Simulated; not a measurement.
Runs of the program on AlP. Symmetry: F-43m, No. 216, cubic system. The conventional cell has a = 5.451 Å, b = 5.451 Å, c = 5.451 Å, α = 90.00°, β = 90.00°, γ = 90.00°. P (site symmetry -43m) is surrounded by 4 Al at 2.36 Å. Around Al (site symmetry -43m) lie 4 P at 2.36 Å.

| task | level | potentials or basis | spin | cell | k mesh | cutoff (eV) | smearing | points for each segment of the path | other keys | mesh quality | gap on the mesh (eV) | pressure (GPa) | largest force (eV/Å) |
| --- | --- | --- | --- | --- | --- | --- | --- | --- | --- | --- | --- | --- | --- |
| atomic charges | HSE03 | built-in PAW | SOC, no magnetisation | as given | 5 × 5 × 5 | 420 | gaussian 0.01 eV | - | hamiltonian.pseudopotentials = kind paw_fr; … | not flagged | 2.33 | (b) | - |
| band structure | HSEsol | SPMS NC | off | volume scaled by 1.08 | 5 × 5 × 5 | 463 | fermi-dirac 0.01 eV | 4 | - | not flagged | 2.52 | -5.3 | - |
| electric field gradients | exchange-only PBE+D3(BJ)-ATM | built-in PAW | off | atoms moved at random, drawn with an rms of 0.02 Å | 7 × 7 × 7 | 420 | fermi-dirac 0.1 eV | - | accuracy = medium | not flagged | 1.94 | 8.4 | 0.07 |
| single point | LC-wPBE+D4 | built-in PAW | off | as given | 4 × 4 × 4 | 420 | fixed | - | - | coarse | 6.75 | (a) | - |
| single point | r2SCAN+rVV10 | built-in PAW | off | atoms moved at random, drawn with an rms of 0.15 Å | 7 × 7 × 7 | 500 | gaussian 0.01 eV | - | - | not flagged | 1.51 | 1.9 | 1.74 |

Q: Fill in the values left out.

A: (a) -3.3; (b) 1.6.

Caveats: some runs use coarse meshes; the PAW data sets come from PBE, with cores solved anew for the run's functional, which leaves a small shift of forces and pressure (some runs); odd divisions of the mesh miss points on the zone boundary, where band edges often lie, so the gap on the mesh can be too wide (some runs); the thresholds are loose for stress (some runs); the dispersion damping was fitted for another functional or another form of the correction (some runs); the k mesh misses the band edges, so the gap on the mesh is wider than the one along the path (some runs); the potentials were made for another functional, which shifts forces and pressure (some runs).

Cost: 5 timed runs behind this (inputs of 2 atoms) took 7 s to 1.7 min of wall time each (median 25 s), on one thread of Arm Neoverse V1. Of these: LC-wPBE+D4 single point, 10 s; HSEsol band structure, 1.7 min. Launch command: `dft run input.yaml --threads 1 --pin off --max-ram 2560MiB --backend cpu --events-out ev --progress --plain --runs-dir out`. Each time covers all that its run computed. The hosts were shared with other jobs. The program was a development build.
